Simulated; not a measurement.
A plane-wave DFT run (scalar-relativistic PAW potentials unless the input names others): input and command.

```yaml
crystal:
  lattice:
    - [2.8362844922, 0.0, 0.0]
    - [-1.4181422461, 2.4562944226, 0.0]
    - [0.0, 0.0, 36.1937615421]
  atoms:
    - { symbol: Al, position: [0.3333333333, 0.6666666667, 0.2348471018] }
    - { symbol: Al, position: [0.0, 0.0, 0.2992376836] }
    - { symbol: Al, position: [0.6666666667, 0.3333333333, 0.3636282653] }
    - { symbol: Al, position: [0.0, 0.0, 0.4280188471] }
    - { symbol: Al, position: [0.3391271026, 0.6626593139, 0.4913574447] }
    - { symbol: Al, position: [0.018116257, -0.0161266995, 0.5554347054] }
    - { symbol: Al, position: [0.6860343427, 0.3143409092, 0.6197361655] }
    - { symbol: Al, position: [0.0023368263, -0.0001551292, 0.681154675] }
    - { symbol: O, position: [-0.4955795719, -0.5003086779, 0.7191882895] }
    - { symbol: H, position: [-0.6555883253, -0.344900427, 0.735889224] }
basis:
  ecutwfc: 420
kpoints:
  mp_grid: { grid: [12, 12, 1] }
hamiltonian:
  xc: pbesol
  hubbard: { sites: [{ species: Al, l: p, u_eff: 40.0 }] }
scf:
  occupations: { method: gaussian, width: 0.1 }
  max_iter: 80
output:
  forces: true
  eigenvalues: true
efield:
  axis: 3
  dipole_correction: true
  ramp_width: 0.04
```

```bash
dft run input.yaml --threads 2 --pin off --max-ram 5120MiB --backend cpu --events-out ev --progress --plain --runs-dir out
```

Abridged log:
```
Basis set: ecut = 420 eV, 4957 PW (Γ), exchange–correlation on 40×40×486 points (8 copies of the dense FFT grid, shifted against one another)
Bands: 26, of which v1, the nominal top of the filled ones, is band 16 counted from 1 (15 counted from 0)
Symmetry: 1 space group operations
k-points: 74 of 144 (time reversal used)
SCF iter   1: F=—  HF=-4620.725141 eV  |F-HF|=—  |Δ(HF+E_count)|=         —  Δρ=8.55e-2  dr2=3.97e2  ethr=3.10e-3  p= 0.000 e·Å  D=-3.48e-8 V/Å  ΔV_dip=0.00 eV  dr2_dipole=1.77e2  V_vac-E_F(+/−)=-0.74/-0.74 eV  ⟨swp⟩=15.9  Hψ=21132  notcnv=0
efield: sawtooth ramp at fractional position 0.9654 (placed from the atoms, in the widest stretch of the axis that holds none; the zero of the levels goes with the place), width 0.0400; the density the first Hamiltonian is built on has a dipole p =  0.000 e·Å; the dipole correction subtracts the counter field D = -3.48e-8 V/Å, which shifts the + side's vacuum level by +0.00 eV against the − side's; the planar-averaged density in the ramp window peaks in size at 1.5e-7 e/Å³
SCF iter   2: F=—  HF=-4628.837351 eV  |F-HF|=—  |Δ(HF+E_count)|=    8.11e0  Δρ=6.48e-2  dr2=1.78e1  ethr=3.10e-3  p=-0.001 e·Å  D=-4.72e-4 V/Å  ΔV_dip=0.02 eV  dr2_dipole=6.77e0  V_vac-E_F(+/−)=-0.15/-0.15 eV  ⟨swp⟩=8.5  Hψ=9559  notcnv=0  defer=246
SCF iter   3: F=—  HF=-4628.486441 eV  |F-HF|=—  |Δ(HF+E_count)|=   3.51e-1  Δρ=4.41e-2  dr2=5.14e0  ethr=3.10e-3  p=0.012 e·Å  D=8.91e-3 V/Å  ΔV_dip=-0.32 eV  dr2_dipole=1.82e0  V_vac-E_F(+/−)=1.60/1.87 eV  ⟨swp⟩=6.6  Hψ=8462  notcnv=0  defer=262
SCF iter   4: F=—  HF=-4627.088108 eV  |F-HF|=—  |Δ(HF+E_count)|=    1.40e0  Δρ=1.23e-2  dr2=3.76e-1  ethr=3.10e-3  p=-0.051 e·Å  D=-3.63e-2 V/Å  ΔV_dip=1.31 eV  dr2_dipole=2.64e-2  V_vac-E_F(+/−)=5.32/4.04 eV  ⟨swp⟩=5.0  Hψ=6661  notcnv=0  defer=275
SCF iter   5: F=—  HF=-4627.013179 eV  |F-HF|=—  |Δ(HF+E_count)|=   7.49e-2  Δρ=2.26e-3  dr2=4.36e-2  ethr=1.21e-3  p=0.046 e·Å  D=3.32e-2 V/Å  ΔV_dip=-1.20 eV  dr2_dipole=1.56e-2  V_vac-E_F(+/−)=2.41/3.62 eV  ⟨swp⟩=5.0  Hψ=4432  notcnv=0  defer=277
SCF iter   6: F=—  HF=-4627.019393 eV  |F-HF|=—  |Δ(HF+E_count)|=   6.21e-3  Δρ=7.68e-4  dr2=2.52e-2  ethr=1.41e-4  p=0.087 e·Å  D=6.24e-2 V/Å  ΔV_dip=-2.26 eV  dr2_dipole=9.46e-3  V_vac-E_F(+/−)=1.26/3.52 eV  ⟨swp⟩=4.7  Hψ=4511  notcnv=0  defer=262
SCF iter   7: F=—  HF=-4627.015798 eV  |F-HF|=—  |Δ(HF+E_count)|=   3.59e-3  Δρ=5.38e-4  dr2=1.04e-2  ethr=8.13e-5  p=0.067 e·Å  D=4.78e-2 V/Å  ΔV_dip=-1.73 eV  dr2_dipole=1.86e-3  V_vac-E_F(+/−)=1.81/3.53 eV  ⟨swp⟩=3.5  Hψ=2765  notcnv=0  defer=262
SCF iter   8: F=—  HF=-4627.015156 eV  |F-HF|=—  |Δ(HF+E_count)|=   6.42e-4  Δρ=2.13e-4  dr2=2.47e-3  ethr=3.35e-5  p=0.062 e·Å  D=4.42e-2 V/Å  ΔV_dip=-1.60 eV  dr2_dipole=3.11e-4  V_vac-E_F(+/−)=1.95/3.55 eV  ⟨swp⟩=2.9  Hψ=2270  notcnv=0  defer=255
SCF iter   9: F=—  HF=-4627.014885 eV  |F-HF|=—  |Δ(HF+E_count)|=   2.71e-4  Δρ=1.99e-4  dr2=2.09e-4  ethr=7.96e-6  p=0.052 e·Å  D=3.77e-2 V/Å  ΔV_dip=-1.36 eV  dr2_dipole=9.60e-6  V_vac-E_F(+/−)=2.19/3.56 eV  ⟨swp⟩=3.5  Hψ=3851  notcnv=0  defer=255
SCF iter  10: F=—  HF=-4627.014859 eV  |F-HF|=—  |Δ(HF+E_count)|=   2.66e-5  Δρ=6.10e-5  dr2=2.93e-5  ethr=6.73e-7  p=0.054 e·Å  D=3.86e-2 V/Å  ΔV_dip=-1.40 eV  dr2_dipole=9.36e-6  V_vac-E_F(+/−)=2.16/3.55 eV  ⟨swp⟩=3.1  Hψ=3507  notcnv=0  defer=236
SCF iter  11: F=—  HF=-4627.014922 eV  |F-HF|=—  |Δ(HF+E_count)|=   6.28e-5  Δρ=2.19e-5  dr2=4.14e-6  ethr=9.46e-8  p=0.053 e·Å  D=3.81e-2 V/Å  ΔV_dip=-1.38 eV  dr2_dipole=2.57e-6  V_vac-E_F(+/−)=2.18/3.55 eV  ⟨swp⟩=2.7  Hψ=2873  notcnv=0  defer=235
SCF iter  12: F=—  HF=-4627.014923 eV  |F-HF|=—  |Δ(HF+E_count)|=   1.17e-6  Δρ=8.54e-6  dr2=3.91e-7  ethr=1.34e-8  p=0.053 e·Å  D=3.79e-2 V/Å  ΔV_dip=-1.37 eV  dr2_dipole=1.24e-7  V_vac-E_F(+/−)=2.18/3.55 eV  ⟨swp⟩=2.9  Hψ=2863  notcnv=0  defer=234
SCF iter  13: F=-4627.014923 eV  HF=-4627.014923 eV  |F-HF|=5.31e-8  |Δ(HF+E_count)|=   5.75e-8  Δρ=3.28e-6  dr2=8.38e-8  ethr=3.23e-10  p=0.053 e·Å  D=3.78e-2 V/Å  ΔV_dip=-1.37 eV  dr2_dipole=1.38e-9  V_vac-E_F(+/−)=2.18/3.55 eV  ⟨swp⟩=31.3  Hψ=22759  notcnv=0
WARN: efield: at this solve's end the planar-averaged density reaches 1.46e-5 e/Å³ inside the ramp window [0.9377, 0.0330] (bound 1e-5 e/Å³); the window's nearer edge stands 7.31 Å from this solve's nearest atom along the axis. Its work functions, free energy, forces, stress, dipole, levels and responses can be off, and this figure does not tell by how much. A short vacuum, a low `basis.ecutwfc` or `basis.ecutrho_ratio` and negative occupations (`scf.occupations.method`) can put density there. See the manual's quickstart, § The vacuum guard
SCF 1 converged in 13 iterations: F = -4627.014923 eV  dr2 = 8.38e-8
SCF converged after 13 iterations
Free energy (F): -4627.014923 eV
Harris-Foulkes:  -4627.014923 eV  (|F-HF|=5.31e-8)
Internal energy: -4626.996083 eV  (E = F + TS)
E sigma→0 (E₀):  -4627.005503 eV
Entropy (-TS):   -0.018839 eV (-1.884 meV/atom)
Fermi energy:    7.947818 eV
Dipole field:    D = 0.037798 V/Å  (p = 0.052670 e·Å, saw-weighted, corrected)
Work function:   Φ+ = 2.1810 eV   Φ− = 3.5489 eV
Levels:          The Fermi level and band energies are counted from a zero that moves with the ramp; work functions are not
Vacuum region:   at the solve's end the planar-averaged density reaches 1.46e-5 e/Å³ inside the ramp window [0.9377, 0.0330] (bound 1e-5 e/Å³)
--- Forces (eV/Å), atoms counted from 1 ---
  atom   1  Al     0.01431737    -0.00879303    -5.97504476
  atom   2  Al    -0.00883059     0.00465623    -0.05708054
  atom   3  Al    -0.03808571     0.02138436    -0.09819611
  atom   4  Al     0.06673056    -0.03206005    -0.13893416
  atom   5  Al    -0.00859955     0.00311123     0.13767819
  atom   6  Al    -0.12967430     0.06809684     0.31018487
  atom   7  Al    -0.07111710     0.05192839    -0.16333414
  atom   8  Al    -0.11989200     0.07015828     4.33843433
  atom   9  O     -0.17863962     0.09045510     2.22798873
  atom  10  H      0.47391135    -0.26900796    -0.58179585
Occupation matrices written to <dir>
```

**Question.** What should be changed?

**Answer.** The fault is an enormous or negative U (hamiltonian.hubbard: not typed → {"sites": [{"species": "Al", "l": "p", "u_eff": 40.0}]}, the first being the value of the sound run). Setting it back cures it. The run converged all the same, with an energy at zero smearing 14.6 eV/atom above the reference's (the Hamiltonian itself differs), largest force 5.975 eV/Å, no gap on the mesh, so convergence alone doesn't show that an input is right. A reference run on usual settings, whose relaxation ended at this geometry, converged, and the end of its own relaxation has largest force 0.048 eV/Å, no gap on the mesh.

It took 60 s on 2 threads of Intel(R) Xeon(R) Processor @ 2.70GHz, with other jobs on the host, peak memory 0.95 GiB.